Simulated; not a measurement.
## YAu: strain energy, fitted

YAu, Pm-3m, a = 3.550 Å. The structure is a COD entry; whether it is the stable form wasn't checked. The program: PBEsol, PAW, 420 eV, Γ-centred 12×12×12 mesh on 2 atoms, Gaussian smearing 0.10 eV; no spin polarisation. Series: equal strain along all axes, cell held, atoms fixed by symmetry; x is the strain in per cent. y is the free energy over the unstrained cell, V0 = 22.364 Å³/atom.

| x (%) | y (meV/atom) |
| --- | --- |
| -3.0 | 60.73 |
| -2.0 | 26.04 |
| -1.0 | 6.26 |
| 0.0 | 0.00 |
| 1.0 | 5.94 |
| 2.0 | ? |
| 3.0 | 49.72 |

Q: Fit y = c2 x² + c3 x³ to the other rows, turn c2 into a modulus, and predict the missing energy.

A: Least squares on the rows shown. y = 6.1328 x² − 0.20319 x³. In eV per unit strain² c2 is 61.33; the stiffness is B for this strain (E = 9/2 B V0 ε², shape held): 2 × 61.33 × 160.2 / (9 × 22.364) = 98 GPa. At x = 2.0 the fit asked for gives 22.91 meV/atom. The run gave 22.89 meV/atom, so the fit is 0.02 meV/atom too high, within the rms miss on the fitted rows (0.07 meV/atom).

Spin–orbit coupling is left out, which can shift energies with elements as heavy as these.

Cost: 7 of the runs behind this (PBEsol single point; inputs of 2 atoms) took 2.3 to 3.2 s of wall time each (median 2.5 s), on one thread (processor not recorded). The program was a development build.
